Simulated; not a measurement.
# Relativistic treatment of MgSe

```xyz
2
Lattice="0.0000 2.7337 2.7337 2.7337 0.0000 2.7337 2.7337 2.7337 0.0000" Properties=species:S:1:pos:R:3 pbc="T T T"
Mg    0.0000    0.0000    0.0000
Se    2.7337    2.7337    2.7337
```

Atom numbers follow the list: Mg1, Se2.

The cell is the one relaxed in the Materials Project (mp-10760), not relaxed further here; entries there can be hypothetical.

One fixed cell is solved with r²SCAN by LAPW (all electrons) under different relativistic treatments. Pressure is positive in compression.

Numerical set-up: a Γ-centred 10×10×10 k mesh, Fermi–Dirac smearing of 0.01 eV, basis error target 1 meV/atom, no spin polarisation.

```
            setting  P (GPa)  gap over the k mesh and a high-symmetry path (eV)  lowest level at Γ above −25 eV, from the valence-band top or, without a gap, the Fermi level (eV)
scalar-relativistic     0.15                                               2.48                                                                                                  ?
   non-relativistic     0.59                                                  ?                                                                                             -12.91
```

Task: Fill in "lowest level at Γ above −25 eV, from the valence-band top or, without a gap, the Fermi level (eV)" for the row "scalar-relativistic".

Result: -13.33.

Task: What belongs in the row "non-relativistic", column "gap over the k mesh and a high-symmetry path (eV)"?

Result: 2.53.

Time and hardware: of two timed runs behind this (inputs of 2 atoms), the shorter took 9.1 s of wall time and the longer 12 s, on one thread (processor not recorded). The program was a development build.
